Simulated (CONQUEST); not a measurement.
# SiGe under changes of volume

One of the cells (21.291 Å³/atom); the others are scaled copies at fixed shape and fractional positions:

```
Ge Si
1.0
     3.90445    0.00000    0.00000
     0.00000    6.45078    0.00000
     0.00000    0.00000    6.76271
Ge Si
4 4
Direct
  0.00000 0.00039 0.66667
  0.50000 0.00039 0.16667
  0.00000 0.50039 0.33333
  0.50000 0.50039 0.83333
  0.00000 0.37461 0.66667
  0.50000 0.37461 0.16667
  0.00000 0.87461 0.33333
  0.50000 0.87461 0.83333
```

The cell comes from a database or a generator and needn't be the stable form of this composition.

* Program: CONQUEST 1.3
* Functional: PBEsol
* Potentials or basis: PseudoDojo NC PBEsol, DZP, grid of 40 × 64 × 64 points
* k mesh: 7 × 4 × 4
* Occupations: fermi-dirac, width 0.05 eV
* Spin: no spin polarisation

```csv
volume (Å³/atom),energy over the lowest point (meV/atom),pressure (GPa),gap on the mesh (eV),largest force (eV/Å)
20.014,?,?,?,?
20.440,11.41,4.1,0.30,0.048
20.866,3.18,2.1,0.33,0.042
21.291,0.00,0.3,0.37,0.030
21.717,1.38,-1.3,0.37,0.023
22.143,6.67,-2.7,0.31,0.020
22.569,15.57,-4.0,0.26,0.009
```

Problem. What does the run at 20.014 Å³/atom give?

Solution. Energy over the lowest point 25.21 meV/atom; pressure 6.2 GPa; gap on the mesh 0.26 eV; largest force 0.056 eV/Å.

Worked out: A Birch-Murnaghan fit of order 3 (a polynomial in V^(-2/3)) to the other rows has its minimum at 21.37 Å³/atom with B0 = V·E''(V) = 83 GPa and B' = 5.0 at fixed shape and positions, which overstates the stiffness. It gives 25.37 meV/atom at 20.014 Å³/atom, against the run's 25.21, and -dE/dV = 6.4 GPa, against 6.2. A parabola through the other rows of the gap, of slope 4.79 eV per unit of ln V there, extrapolates to 0.21 eV, against the run's 0.26.

Energies are extrapolated to zero smearing.

Caveats: an odd mesh through Γ misses points on the zone boundary, where band edges often lie; the basis of atomic orbitals isn't converged, which shifts pressures, moduli and gaps. Spin-orbit coupling on Ge is left out.

Time and hardware: 7 timed runs behind this (PBEsol equation of state) took 67 to 80 s of wall time each (median 76 s), on one thread of Intel Xeon Platinum 8488C (Sapphire Rapids). Launch command: `OMP_NUM_THREADS=1 Conquest`. The hosts were shared, so the times are rough.
